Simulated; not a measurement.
Runs of the program on CaF2. The structure is tetragonal, space group P4/mmm (No. 123). The conventional cell has a = 3.750 Å, b = 3.750 Å, c = 3.023 Å, α = 90.00°, β = 90.00°, γ = 90.00°. Ca (site symmetry 4/mmm) has 8 F at 2.41 Å as nearest neighbours. F (site symmetry mmm) is surrounded by 4 Ca at 2.41 Å and 4 F at 2.65 Å. The cell comes from a database or a generator and needn't be the stable form of this composition.

| task | level | cell | gap on the mesh (eV) | pressure (GPa) | relaxed volume (Å³/atom) |
| --- | --- | --- | --- | --- | --- |
| relaxation of cell and atoms | RPBE | relaxed | 5.35 | 0.0 | 14.91 |
| relaxation of cell and atoms | LDA | relaxed | 4.93 | 0.0 | 12.76 |
| relaxation of cell and atoms | revPBE | relaxed | 5.33 | 0.0 | (c) |
| relaxation of cell and atoms | PBE | relaxed | 5.22 | 0.0 | 14.13 |
| single point | PBE | strained by +4 % | (a) | (b) | - |

Alike in all rows: potentials or basis built-in PAW; no spin polarisation; k mesh 7 × 7 × 9; cutoff (eV) 420; smearing fermi-dirac 0.05 eV.

**Question.** Fill in the values left out.

**Answer.** (a) 5.20; (b) -2.7; (c) 14.71.

Caveats: odd divisions of the mesh miss points on the zone boundary, where band edges often lie, so the gap on the mesh can be too wide; the plane-wave basis is chosen anew once the cell has moved, so the energies of steps on either side of that aren't comparable (some runs); the PAW data sets come from PBE, with cores solved anew for the run's functional, which leaves a small shift of forces and pressure (some runs).

A k mesh can miss the band edges.

Wall time of the runs with 3 atoms in the input: PBE single point, 1.6 s; PBE cell relaxation, 11 s; LDA cell relaxation, 19 s; revPBE cell relaxation, 19 s; RPBE cell relaxation, 20 s. They ran on 2 threads of AMD EPYC 7571 or Arm Neoverse V2. Launch command: `dft run input.yaml --threads 2 --pin off --max-ram 5632MiB --backend cpu --events-out ev --progress --plain --runs-dir out`. This isn't a like-for-like benchmark. The hosts were shared, and the program was a development build.
